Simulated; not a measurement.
# Pa: equation of state with revPBE+U

The system is Pa.

```
Pa
1.0
    -1.96250    1.96250    1.61900
     1.96250   -1.96250    1.61900
     1.96250    1.96250   -1.61900
Pa
1
Direct
  0.00000 0.00000 0.00000
```

```
Program                  : unnamed code
Task                     : equation of state
Functional               : revPBE
Potentials or basis      : all-electron LAPW, relativistic spinors
Basis error allowed      : 0.001 eV/atom
k mesh                   : 8 × 8 × 8
Occupations              : fermi-dirac, width 0.1 eV
Spin                     : spin-orbit coupling, no magnetisation
Hubbard terms            : Pa f U = 7 eV
Start of the occupations : auto
Double counting          : fll
Hubbard projectors       : ortho-atomic
```

| Property | Result |
| --- | --- |
| Equilibrium volume | outside the volumes run |

Energy against volume, from the lowest point:
```
volume (Å³/atom)  energy (meV/atom)
          23.944             360.77
          24.443             267.84
          24.942             186.02
          25.441             114.57
          25.939              52.78
          26.438               0.00
```

All runs of the series together: 3.7 min on 2 threads of AMD EPYC 9R14 (Zen 4), with other jobs on the host.

Caveat: U is the effective U less J, on atomic orbitals that reach past the spheres; the U is typed as a test and isn't derived for this compound.
